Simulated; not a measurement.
## Relaxation of RbAu

The calculation used DFT PBE, scalar-relativistic, plane waves, PAW. (420 eV cutoff, 10×10×10 k-mesh, Gaussian smearing of 0.01 eV, no spin polarisation)

What was changed: relaxed at 4 GPa.

Spin–orbit coupling is left out, which can shift energies with elements as heavy as these.

Input:

```yaml
crystal:
  lattice:
    - [3.9849378767, 0.0, 0.0]
    - [0.0, 3.9849378767, 0.0]
    - [0.0, 0.0, 3.9849378767]
  atoms:
    - { symbol: Rb, position: [0.5, 0.5, 0.5] }
    - { symbol: Au, position: [0.0, 0.0, 0.0] }
basis:
  ecutwfc: 420
kpoints:
  mp_grid: { grid: [10, 10, 10] }
hamiltonian:
  xc: pbe
scf:
  occupations: { method: gaussian, width: 0.01 }
output:
  forces: true
  stress: true
  eigenvalues: true
relax:
  adjacent_minimum: "off"
  f_tol: 0.008
  max_steps: 50
  cell: { stress_tol: 0.08, p_target: 4.0 }
```

F is the free energy. Steps run on the plane waves of an earlier cell, but the last one, and at times one on the way, on a freshly chosen basis, so a repeated geometry can differ a little in energy. The relaxation lowers the enthalpy F + PV at the target pressure, so F itself can rise.

Steps:

```csv
step,F − F(1) (eV),largest force component (eV/Å),V (Å³/atom),P (GPa)
1,0.0000,0.000,31.640,2.70
2,0.0386,0.000,30.639,3.53
3,0.0637,0.000,30.107,4.04
4,0.0640,0.000,30.107,4.04
```

Relaxed structure:

```cif
data_structure
_symmetry_space_group_name_H-M 'P 1'
_symmetry_Int_Tables_number 1
_cell_length_a 3.9195
_cell_length_b 3.9195
_cell_length_c 3.9195
_cell_angle_alpha 90.000
_cell_angle_beta 90.000
_cell_angle_gamma 90.000
_cell_volume 60.21
loop_
_atom_site_label
_atom_site_type_symbol
_atom_site_fract_x
_atom_site_fract_y
_atom_site_fract_z
_atom_site_occupancy
Rb1 Rb 0.50000 0.50000 0.50000 1
Au1 Au 0.00000 0.00000 0.00000 1
```

It takes space group Pm-3m (No. 221, cubic). The conventional cell has a = 3.919 Å, b = 3.919 Å, c = 3.919 Å, α = 90.00°, β = 90.00°, γ = 90.00°. Around Rb (site symmetry m-3m) lie 8 Au at 3.39 Å. Au (site symmetry m-3m) has 8 Rb at 3.39 Å as nearest neighbours.

The run converged. The run took about 9 core-seconds.